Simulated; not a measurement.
MnSe (Fm-3m); Mn2 tilted by 30° from z and held.

```xyz
4
Lattice="0.0000 2.7200 2.7200 -2.7200 2.7200 0.0000 -2.7200 -2.7200 5.4400" Properties=species:S:1:pos:R:3 pbc="T T T"
Mn    0.0000    0.0000    0.0000
Mn   -2.7200    0.0000    2.7200
Se   -2.7200    0.0000    5.4400
Se   -2.7200    2.7200    2.7200
```

The source of the geometry is a structure as deposited in COD (the entry's cell lengths or inner coordinates differ somewhat from later room-temperature determinations), repeated to hold the magnetic orders; atoms and cell stay fixed.

Functional, mesh and filling: PBE, 10×10×10 k mesh, Fermi–Dirac smearing of 0.03 eV. LAPW is all-electron LAPW. Site moments are integrated in spheres about the atoms. Start moments (μB): Mn1 4.3, Mn2 4.3.

The self-consistent cycle went as follows.

```json
{"iteration": "1", "Harris–Foulkes energy less the last (meV)": "-70.229", "density residual (eV)": "2.0e-01", "∫|m| (μB)": "9.1959"}
{"iteration": "2", "Harris–Foulkes energy less the last (meV)": "15.113", "density residual (eV)": "3.7e-01", "∫|m| (μB)": "9.3951"}
{"iteration": "3", "Harris–Foulkes energy less the last (meV)": "24.122", "density residual (eV)": "1.7e-01", "∫|m| (μB)": "9.3961"}
{"iteration": "4", "Harris–Foulkes energy less the last (meV)": "9.519", "density residual (eV)": "1.5e-02", "∫|m| (μB)": "9.4392"}
{"iteration": "5", "Harris–Foulkes energy less the last (meV)": "0.189", "density residual (eV)": "1.0e-02", "∫|m| (μB)": "9.4404"}
{"iteration": "6", "Harris–Foulkes energy less the last (meV)": "-0.494", "density residual (eV)": "2.7e-03", "∫|m| (μB)": "9.4352"}
{"iteration": "7", "Harris–Foulkes energy less the last (meV)": "-0.265", "density residual (eV)": "3.3e-04", "∫|m| (μB)": "9.4299"}
{"iteration": "8", "Harris–Foulkes energy less the last (meV)": "0.016", "density residual (eV)": "1.2e-05", "∫|m| (μB)": "9.4260"}
{"iteration": "9", "Harris–Foulkes energy less the last (meV)": "0.003", "density residual (eV)": "2.3e-06", "∫|m| (μB)": "9.4252"}
{"iteration": "10", "Harris–Foulkes energy less the last (meV)": "0.001", "density residual (eV)": "2.6e-07", "∫|m| (μB)": "9.4251"}
{"iteration": "11", "Harris–Foulkes energy less the last (meV)": "0.000", "density residual (eV)": "5.7e-08", "∫|m| (μB)": "9.4250"}
```

Site moments (μB): Mn1 (-0.01, 0.00, 4.27); Mn2 (2.14, 0.00, 3.69); Se3 (0.03, 0.00, 0.11); Se4 (0.03, 0.00, 0.11). Cell moment 9.11 μB.

The runs typed with the search for lower states off end where their start leads. None of this fixes the real material's magnetic order: only patterns that fit the cell were computed, at zero temperature, with a functional that can overstate moments.

Timing: the run behind this (4 atoms in its input) needed 8 min of wall time on 2 threads of Intel Xeon Platinum 8259CL (Skylake/Cascade Lake), with a peak memory of 2.7 GiB. Command: `dft run input.yaml --threads 2 --pin off --max-ram 6144MiB --backend cpu --events-out ev --progress --plain --runs-dir out`. The host was shared, and the program was a development build.
